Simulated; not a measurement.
# BN with an N vacancy: Gradients around a point defect

Defect: an N vacancy, cell charge +1, 35 atoms; a supercell of BN (space group P6_3/mmc) built from a computed structure from the Materials Project (it need not be an observed phase), with the ions relaxed around the defect (PBE).

```
CELL_PARAMETERS angstrom
7.50492 0.00000 0.00000
-3.75246 6.49945 0.00000
0.00000 0.00000 7.36932
ATOMIC_POSITIONS crystal
B 0.22149 0.11074 0.75000
B 0.22255 0.44510 0.75000
B 0.22255 0.77745 0.75000
B 0.55603 0.11206 0.75000
B 0.55603 0.44397 0.75000
B 0.55490 0.77745 0.75000
B 0.88926 0.11074 0.75000
B 0.88794 0.44397 0.75000
B 0.88926 0.77851 0.75000
B 0.11128 0.22255 0.25000
B 0.11116 0.55558 0.25000
B 0.11128 0.88872 0.25000
B 0.44449 0.22225 0.25000
B 0.44442 0.55558 0.25000
B 0.44442 0.88884 0.25000
B 0.77775 0.22225 0.25000
B 0.77775 0.55551 0.25000
B 0.77745 0.88872 0.25000
N 0.00027 0.32986 0.75000
N 0.00027 0.67041 0.75000
N 0.32959 0.99973 0.75000
N 0.32959 0.32986 0.75000
N 0.33333 0.66667 0.75000
N 0.67014 0.99973 0.75000
N 0.66667 0.33333 0.75000
N 0.67014 0.67041 0.75000
N 0.00000 0.00000 0.25000
N 0.00001 0.33336 0.25000
N 0.00001 0.66665 0.25000
N 0.33335 0.99999 0.25000
N 0.33335 0.33336 0.25000
N 0.33333 0.66667 0.25000
N 0.66664 0.99999 0.25000
N 0.66667 0.33333 0.25000
N 0.66664 0.66665 0.25000
```

Sites (sets of like atoms) are named by element and the number of their first atom in this list.

The vacancy sits at fractional position (0.0000, 0.0000, 0.7500).

Method: Kohn–Sham DFT, PBE, plane waves and PAW, scalar-relativistic, collinear spin, 420 eV cutoff, Γ-centred 3×3×3 k-points, Fermi–Dirac smearing 0.01 eV, cell charge +1. Start moments as typed (μB): 0.5 0 0 0 0 0 0.5 0 0.5 0 0 0 0 0 0 0 0 0 0 0 0 0 0 0 0 0 0 0 0 0 0 0 0 0 0 by atom.

Conventions: |V_zz| ≥ |V_yy| ≥ |V_xx|, η = (V_xx − V_yy)/V_zz, C_Q = eQV_zz/h.

Moments used: Q(11B) = 40.59 mb; Q(14N) = 20.44 mb.

The last gradient column comes from a run on the pure host: its own cell of 4 atoms at the same lattice, PBE, 15×15×5 k-points, ions relaxed with PBE. Small differences can come from the two k-meshes. Its pressure is 3 GPa.

**Question.** List the sites by distance from the defect with their parameters.

**Answer.** The start moments die out, and the cell ends without spin.

| site | atoms alike | distance (Å) | V_zz (10²¹ V/m²) | η | C_Q (MHz) | V_zz (η) in the pure host |
| --- | --- | --- | --- | --- | --- | --- |
| B1 | 3 | 1.44 | -2.76 | 0.59 | -2.71 | 2.79 (0.00) |
| N19 | 6 | 2.47 | 1.44 | 0.24 | 0.712 | -0.23 (0.00) |
| B2 | 3 | 2.89 | 2.94 | 0.10 | 2.88 | 2.79 (0.00) |
| N27 | 1 | 3.68 | 0.35 | 0.00 | 0.173 | -0.23 (0.00) |
| B4 | 3 | 3.82 | 2.70 | 0.15 | 2.65 | 2.79 (0.00) |
| B10 | 3 | 3.96 | 2.81 | 0.02 | 2.76 | 2.79 (0.00) |
| N23 | 1 | 4.33 | -0.36 | 0.00 | -0.177 | -0.23 (0.00) |
| N25 | 1 | 4.33 | <0.005 | – | ≈0 | -0.23 (0.00) |
| N28 | 6 | 4.45 | 0.052 | 0.24 | 0.026 | -0.23 (0.00) |
| B11 | 3 | 5.31 | 2.81 | 0.00 | 2.76 | 2.79 (0.00) |
| N34 | 1 | 5.69 | 0.045 | 0.00 | 0.022 | -0.23 (0.00) |

The nearest sites are listed, then the nearest (where missing) and the farthest of each element: 11 of 13 sites, with |V_zz| up to 2.82 on the others.

Against the pure host, among the host's own atoms, the gradient tensor moves most on B1 at 1.44 Å, by 1.96 along its most changed direction (V_zz from 2.79 to -2.76, now along another axis); on N34, the farthest listed (5.69 Å), it moves by 0.27. On B1 and N19 the largest value lies along another axis than in the host, so the two V_zz can't be compared directly. On N27 and N28 the defect's part outweighs the host's, and V_zz turns sign along the same axis.

The defect repeats with the cell of 35 atoms, so it feels its images. N27, B4, B10, N23, N25, N28 and B11 and others lie about as near to a second image as to the first, so V_zz and η there (zeros too) aren't those beside a lone defect. A uniform background compensates the cell's charge.

Of two timed runs behind this (inputs of 4 to 35 atoms), the shorter took 3.6 s of wall time and the longer 2.7 min, on one thread of Arm Neoverse V1 or Arm Neoverse V2. Launch command: `dft run input.yaml --threads 1 --pin off --max-ram 3072MiB --backend cpu --events-out ev --progress --plain --runs-dir out`. The machines were shared, so the times are rough. The program was a development build.
